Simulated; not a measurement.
# La2Co2Se2O3, relaxed

The start is La2Co2Se2O3, a crystal from a database, its volume scaled a little. Where does it settle when we relax cell and atoms, and what is it like there?

Computed, not measured: unnamed code, DFT, PBE, collinear spin, plane waves, PAW.

**What was measured.**

From “Magnetism in La2O3(Fe1-xMnx)2Se2 tuned by Fe/Mn ratio”, 2012, arxiv:1210.2711, for a powder of La2Co2Se2O3: lattice constant a 4.0697 Å.

How close the calculation comes is told below.

### Step 1. The structure

The structure is tetragonal, space group I4/mmm (No. 139). Conventional cell: a = 4.096 Å, b = 4.096 Å, c = 18.537 Å, α = 90.00°, β = 90.00°, γ = 90.00°. Around O (site symmetry -4m2) lie 4 La at 2.39 Å. O (site symmetry 4/mmm) has 4 Co at 2.05 Å as nearest neighbours. Around Se (site symmetry 4mm) lie 4 Co at 2.70 Å. Co (site symmetry mmm) is surrounded by 2 O at 2.05 Å and 4 Se at 2.70 Å. La (site symmetry 4mm) is surrounded by 4 O at 2.39 Å.

As a file:

```
O Se Co La
1.0
    -2.04791    2.04788    9.26859
     2.04791   -2.04788    9.26859
     2.04791    2.04788   -9.26859
O Se Co La
3 2 2 2
Direct
  0.25000 0.75000 0.50000
  0.75000 0.25000 0.50000
  0.50000 0.50000 0.00000
  0.09533 0.09533 0.00000
  0.90467 0.90467 0.00000
  0.00000 0.50000 0.50000
  0.50000 0.00000 0.50000
  0.68370 0.68370 0.00000
  0.31630 0.31630 0.00000
```

It starts from an earlier solution of the starting cell (checkpoint.read).

### Step 2. The walk to rest

input.yaml

```yaml
crystal:
  lattice:
    - [-2.04790659, 2.0478764, 9.26859264]
    - [2.04790659, -2.0478764, 9.26859264]
    - [2.04790659, 2.0478764, -9.26859264]
  atoms:
    - { symbol: O, position: [0.25, 0.75, 0.5] }
    - { symbol: O, position: [0.75, 0.25, 0.5] }
    - { symbol: O, position: [0.5, 0.5, 0.0] }
    - { symbol: Se, position: [0.09533, 0.09533, 0.0] }
    - { symbol: Se, position: [0.90467, 0.90467, 0.0] }
    - { symbol: Co, position: [0.0, 0.5, 0.5], spin: 3.0 }
    - { symbol: Co, position: [0.5, 0.0, 0.5], spin: 3.0 }
    - { symbol: La, position: [0.6837, 0.6837, 0.0] }
    - { symbol: La, position: [0.3163, 0.3163, 0.0] }
  symmetry: { detect: false, time_reversal: true }
kpoints:
  mp_grid: { grid: [6, 6, 6], shift: [0, 0, 0] }
magnetization:
  spin_polarized: true
scf:
  occupations: { method: cold, width: 0.0392 }
  lower_state_search: "off"
hamiltonian:
  pseudopotentials: { kind: paw }
  xc: pbe
basis:
  ecutwfc: 420
  fft_grid_basis: typed
relax:
  max_steps: 80
  cell: { p_target: 0.0 }
output:
  forces: true
  stress: true
  eigenvalues: true
  bader: false
  populations: true
  elf: true
  write_potential: true
  volumetric_format: npy
  dos:
    e_range: [-12, 8]
    de: 0.05
    projected: { site_lists: { Co: [Co], La: [La], O: [O], Se: [Se] } }
checkpoint:
  read: saved_state
```

Started as:

```sh
dft run input.yaml --threads 2 --pin off --max-ram 4096MiB --backend cpu --events-out ev --progress --plain --runs-dir out
```

The program printed, shortened:

```text
Warning: checkpoint.read: basis.xc_grid differs: saved 1, current 2 (points along each axis for each point of the dense box; where the key is left out runs that use forces, runs that use the stress, dielectric runs by a finite field, finite-displacement phonons, runs of [...]
Warning: RAYON_NUM_THREADS=2 ignored (pool sized by the plan → 2); use --threads N
La: projections on atomic orbitals take those of the free atom [Kr 4d10] 4f0 5s2 5p6 5d1 6s2, of charge +0.00 (hamiltonian.pseudopotentials.projection_atoms); the dataset's partial waves leave at most 1.9e-5 of an orbital's norm unspanned inside its sphere
the start keeps a symmetry that the run doesn't impose, so 9 atoms are moved at random by 1.00e-2 Å, to let the relaxation leave a saddle point. relax.escape_saddle: false keeps them in place
[...]
Pseudopotentials: kind: paw
Pseudopotential: O, paw, valence charge 6, recommended cutoff 420 eV (normal), O.paw
Pseudopotential: Se, paw, valence charge 16, recommended cutoff 420 eV (normal), Se.paw
Pseudopotential: Co, paw, valence charge 17, recommended cutoff 420 eV (normal), Co.paw
Pseudopotential: La, paw, valence charge 11, recommended cutoff 420 eV (normal), La.paw
Functional definition: PBE
[...]
Crystal: 9 atoms, lattice volume = 155.485 Å³
Basis set: ecut = 420 eV, 3043 PW (Γ), exchange–correlation on 144×144×144 points (8 copies of the dense FFT grid, shifted against one another)
Bands: 68, of which v1, the nominal top of the filled ones, is band 53 counted from 1 (52 counted from 0)
Symmetry: 1 space group operations
k-points: 112 of 216 (time reversal used)
[...]
Starting moments: Σ|m| = 6 μB on 2 of 9 sites; this step starts from the density that it was given
[...]
SCF iter   1: F=—  HF=-35401.700782 eV  |F-HF|=—  |Δ(HF+E_count)|=         —  Δρ=1.05e-2 (↑3.06e-3 ↓1.05e-2)  dr2=1.16e-2  dr2_m=4.65e-2  M=6.000 μB ∫|m|=6.131 μB  β_m=0.30  ethr=1.10e-5  ⟨swp⟩=2.1  Hψ=84649  notcnv=0
[...]
spin=Collinear: Kerker preconditioning applied to the charge; magnetization (m = ρ↑ − ρ↓) channel mixes plain (no charge-response kernel on spin).
[...]
spin-set hold released at iteration 14 (settled: charge residual and site-moment steps within their bounds): the magnetisation degrees of freedom join the quasi-Newton model from the next iteration; the mixer history was flushed
[...]
spin=Collinear: Kerker preconditioning applied to the charge; magnetization (m = ρ↑ − ρ↓) channel mixes plain (no charge-response kernel on spin).
[...]
SCF iter   4: F=—  HF=-35402.233709 eV  |F-HF|=—  |Δ(HF+E_count)|=   6.97e-6  S|Δr|=    0.00e0  Δρ=7.64e-4 (↑9.45e-5 ↓7.64e-4)  dr2=9.77e-4  dr2_m=1.75e-4  M=6.000 μB ∫|m|=6.132 μB  β_m=0.38  ethr=8.39e-7  ⟨swp⟩=2.0  Hψ=16436  notcnv=0
```

### Step 3. The output, continued

The log, continued, shortened:

```text
SCF iter   5: F=—  HF=-35402.233677 eV  |F-HF|=—  |Δ(HF+E_count)|=   3.19e-5  S|Δr|=    0.00e0  Δρ=2.84e-4 (↑5.72e-5 ↓2.84e-4)  dr2=1.65e-4  dr2_m=2.36e-5  M=6.000 μB ∫|m|=6.132 μB  β_m=0.55  ethr=8.39e-7  ⟨swp⟩=1.0  Hψ=15232  notcnv=0
[...]
relax step   1: F+E_penalty+E_count = -35402.23386763 eV  Δ(F+E_penalty+E_count) = +0.000e0 eV  max|allowed force component| = 2.809e-1 eV/Å  Δτ_max = 0.0000 Å  P = -2.224 GPa  Ω = 155.485 Å³  (13 SCF iters, dr2 threshold 1.00e-7 eV, accepted)
[...]
relax step   5: F+E_penalty+E_count = -35402.27991273 eV  Δ(F+E_penalty+E_count) = -2.892e-4 eV  max|allowed force component| = 3.518e-3 eV/Å  Δτ_max = 0.0067 Å  P = -0.002 GPa  Ω = 153.269 Å³  energy of the carried Pulay correction = +3.619e-3 eV  (11 SCF iters, dr2 threshold 1.87e-7 eV, accepted)
[...]
relax step   6: F+E_penalty+E_count = -35402.27734842 eV  Δ(F+E_penalty+E_count) = +2.564e-3 eV  max|allowed force component| = 3.507e-3 eV/Å  Δτ_max = 0.0000 Å  P = -0.031 GPa  Ω = 153.269 Å³  stress off target by 6.16e-2 GPa  SCF on the basis re-selected at this cell (its energy is not [...]
[...]
```

### Step 4. The log goes on

The log, continued, shortened:

```text
relax step   7: F+E_penalty+E_count = -35402.27738691 eV  Δ(F+E_penalty+E_count) = -3.849e-5 eV  max|allowed force component| = 5.755e-4 eV/Å  Δτ_max = 0.0021 Å  P = -0.003 GPa  Ω = 153.268 Å³  energy of the carried Pulay correction = -6.820e-7 eV  (9 SCF iters, dr2 threshold 9.48e-9 eV, accepted)
[...]
relax step   8: F+E_penalty+E_count = -35402.27730606 eV  Δ(F+E_penalty+E_count) = +8.085e-5 eV  max|allowed force component| = 6.135e-4 eV/Å  Δτ_max = 0.0000 Å  P = -0.003 GPa  Ω = 153.268 Å³  stress off target by 7.99e-3 GPa  SCF on the basis re-selected at this cell (its energy is not [...]
WARN: the relaxation ended near the 8 symmetry operations of its rattled start. A stable structure does so, and so can a saddle point along a move or strain that wasn't checked. `relax.random_displacement` or `relax.escape_saddle: true` tries the moves, and a distorted `crystal.lattice` a strain
SCF converged after 7 iterations
[...]
    - { symbol: O, position: [0.7510662957566658, 0.24965611096717333, 0.5004657647313187] }
    - { symbol: O, position: [0.501178098029195, 0.49964661731907556, 0.0005617970307621595] }
    - { symbol: Se, position: [0.09472843289020726, 0.09334698153579579, 0.0004497652685462229] }
    - { symbol: Se, position: [0.9073619158591554, 0.9059798305938211, 0.00044733840515771546] }
    - { symbol: Co, position: [0.0011671198489781082, 0.499700602926607, 0.500606924358746] }
    - { symbol: Co, position: [0.5008703662814967, -0.0003629035404651273, 0.5002482723785072] }
    - { symbol: La, position: [0.684441442030934, 0.6830536477976732, 0.00044572707399792507] }
    - { symbol: La, position: [0.3176527504347323, 0.3162627662927012, 0.00044771904657009377] }
--- Löwdin populations: 9 sites ---
  site symbol       q [e]    m [muB]
     0      O      6.4935     0.0164
     1      O      6.4935     0.0164
     2      O      6.8908     0.4807
     3     Se     16.5422     0.3262
     4     Se     16.5422     0.3262
     5     Co     16.0864     2.3635
     6     Co     16.0864     2.3635
     7     La     10.2448     0.0653
     8     La     10.2448     0.0653
  spilling = 0.003542 (of n_electrons = 106.000000)
```

Wall time 44 min (2 threads of Arm Neoverse V1, shared host); peak memory 1.9 GiB.

Step by step:

```csv
step,energy from step 1 (eV/cell),largest force component (eV/Å),pressure (GPa),volume (Å³)
1,0.0000,0.2809,-2.22,155.48
2,-0.0183,0.3209,0.04,153.89
3,-0.0306,0.2014,0.83,151.93
4,-0.0458,0.0547,-0.05,153.25
5,-0.0460,0.0035,0.00,153.27
6,-0.0435,0.0035,-0.03,153.27
7,-0.0435,0.0006,0.00,153.27
8,-0.0434,0.0006,0.00,153.27
```

Step 1 is the start, which the program shook by about 0.01 Å to leave a possible saddle point. Steps 6, 8 repeat the geometry before on a plane-wave basis chosen anew for that cell, so the energy can jump there without any move; the table keeps such jumps.

| input's cell | before | after | change |
| --- | --- | --- | --- |
| a (Å) | 9.711 | 9.811 | +1.0 % |
| b (Å) | 9.711 | 9.811 | +1.0 % |
| c (Å) | 9.711 | 9.811 | +1.0 % |
| α (°) | 155.65 | 156.23 | +0.58° |
| β (°) | 155.65 | 156.23 | +0.58° |
| γ (°) | 34.70 | 33.87 | -0.84° |
| volume (Å³/atom) | 17.28 | 17.03 | -1.4 % |

The largest move, 0.03 Å, apart from the change of the cell, is shared by several atoms, Se5 among them.

### Step 5. States by energy

States per cell by energy window, from dos.tsv and pdos.tsv (tetrahedra; eV from the Fermi level):

```csv
from,to,total,up,down,Co d,La d,La f,O p,Se p
-8.0,-7.0,0.12,0.12,0.00,0.03,0.00,0.00,0.06,0.01
-7.0,-6.0,1.54,1.08,0.46,0.31,0.01,0.00,0.85,0.13
-6.0,-5.0,3.02,1.80,1.22,0.53,0.07,0.00,1.60,0.50
-5.0,-4.0,6.36,3.67,2.68,1.58,0.55,0.03,1.92,1.81
-4.0,-3.0,10.69,5.75,4.94,1.92,1.40,0.17,4.88,1.77
-3.0,-2.0,11.17,6.41,4.78,4.38,0.34,0.25,3.59,2.21
-2.0,-1.0,5.37,3.65,1.72,2.56,0.10,0.06,0.81,1.69
-1.0,0.0,5.78,2.51,3.27,3.71,0.12,0.05,0.47,1.24
0.0,1.0,3.25,0.00,3.25,2.70,0.05,0.02,0.23,0.17
1.0,2.0,2.70,0.01,2.69,1.69,0.15,0.07,0.19,0.39
2.0,3.0,4.50,2.57,1.94,0.05,0.93,2.97,0.06,0.05
```

The bands computed are complete only to about 3.3 eV above the Fermi level.

### Step 6. Populations, charges, moments

Gathered by element (positive charge: electrons given up): Löwdin charges also hold the electrons that the projection spills.

```csv
element,atoms,Löwdin charge (e),"sphere moment, size (μB)"
O,3,-0.89 to -0.49,0.02 to 0.38
Se,2,-0.54,0.20
Co,2,+0.91,2.31
La,2,+0.75,0.02
```

The Löwdin projection spills 0.4 % of the electrons and depends on the orbitals chosen; where it disagrees with Bader's partition, neither is an observable.

The main site moments: O3 up, Co6 up, Co7 up.

### Step 7. Maps of the fields

Maps in the plane spanned by a and b at height 0.001 along c (axes of the input's cell), one cell: a runs left to right (26 points from zero), b bottom to top (26 points), 34° apart. Inside the augmentation spheres the fields are the smooth ones.

Valence density. Ten steps from '0' (0.03 e/Å³) to '9' (40.30 e/Å³), finer at the low end (step k begins (100^(k/10) - 1)/99 of the way up):
```
00012321100000000000148731
10001121100000000000126983
31000011100011110000012797
52100000000012221000001268
53100000000002333200000124
22210000000001233320000011
11110000000000133332000000
01110000110000023333200000
00000000111100002333320000
00000000013310000233331000
00000000013542000023332100
00011000001465200001232100
00012210000256520000122100
00012331000025641000001100
00012333200002453100000000
00001333320000133100000000
00000233332000011110000000
00000023333200000110000111
10000002333320000000000111
22100000233331000000000112
54210000023332000000000013
58621000001222100000000012
27972100000111100011100001
13896210000000000011211000
01378420000000000011232100
00125521000000000001255310
```

ELF. Ten even steps from '0' (0.01) to '9' (0.88):
```
31378889830000000027983487
73126888851111000004896128
87312578861156520000589514
68621235662159986100058963
78852112232029999830016898
98873111111006985894000589
89885211110001893089400048
68886211332100398008930002
02566311367620049700881000
00112210279984005983596000
00111000159899500499898200
00155300028958950038999500
00169971004982894001699610
00049998300598598200035520
00028989950059989610001110
00005963895004899730122110
10001881079500257631135652
62000298007930012331126888
98400049813992000111115889
99851004985897001111113788
78986100289999302322112588
73698610015899612565321268
84149850000256511688752127
78315984000001111588886313
37843798200000000289888731
13787799610000000068976873
```

Atoms within 0.2 Å of the plane, in fractions of a and b: O at (0.50, 0.50), Se at (0.09, 0.09), Se at (0.91, 0.91), La at (0.68, 0.68), La at (0.32, 0.32).

Scans along the contacts give these minima of the density:

```csv
contact,length (Å),minimum at (fraction),density (e/Å³),ELF
O3–Co6,2.021,0.50,0.534,0.14
O1–La8,2.376,0.45,0.454,0.23
Se5–Co7,2.678,0.55,0.272,0.22
```

### Step 8. What came out

| quantity | value |
| --- | --- |
| moves | 5 |
| energy gained | 5.1 meV/atom |
| largest move | 0.03 Å (Se) |
| space group (0.01 Å), before / after | I4/mmm / I4/mmm |
| cell | a = 9.811 Å, b = 9.811 Å, c = 9.811 Å, α = 156.23°, β = 156.23°, γ = 33.87° |
| volume | 17.03 Å³/atom (-1.4 %) |
| pressure at the end | 0.00 GPa |
| formation energy (elements from separate runs) | -1.86 eV/atom |
| character | metal |
| density of states, mean within 0.25 eV of the Fermi level | 3 per eV per cell |
| net moment | 6.00 μB per cell |
| largest moment | 2.31 μB on Co (sphere) |

The volume shrank by 1.4 %, and the largest move of an atom is 0.03 Å apart from the change of the cell; the energy fell by 5.1 meV per atom. Bands cross the Fermi level: a metal; within 0.25 eV of the Fermi level the density of states averages 3 per eV per cell, mostly Co d (80 %). Set against separate runs on the elements (O2 molecule, Se trigonal (grey) selenium, Co hcp, La dhcp), it forms at -1.86 eV per atom, a bound cell by that test. Spin sits mostly on Co (2.31 μB); the arrangement is parallel, with 6.00 μB net per cell.

Measured lattice constant a of La2Co2Se2O3: 4.0697 Å (powder; quoted in “Magnetism in La2O3(Fe1-xMnx)2Se2 tuned by Fe/Mn ratio”, 2012, arxiv:1210.2711). This calculation gives 4.041 Å (-0.7 %). The calculation has no thermal expansion or zero-point motion, which count for tenths of a per cent.

Caveats: a 3d oxide or halide that comes out metallic without a U or exact exchange, which may be an insulator in nature; the program displaced the start to leave a saddle point; one start, so the state may not be the lowest; the k mesh is coarse for a cell without a gap.
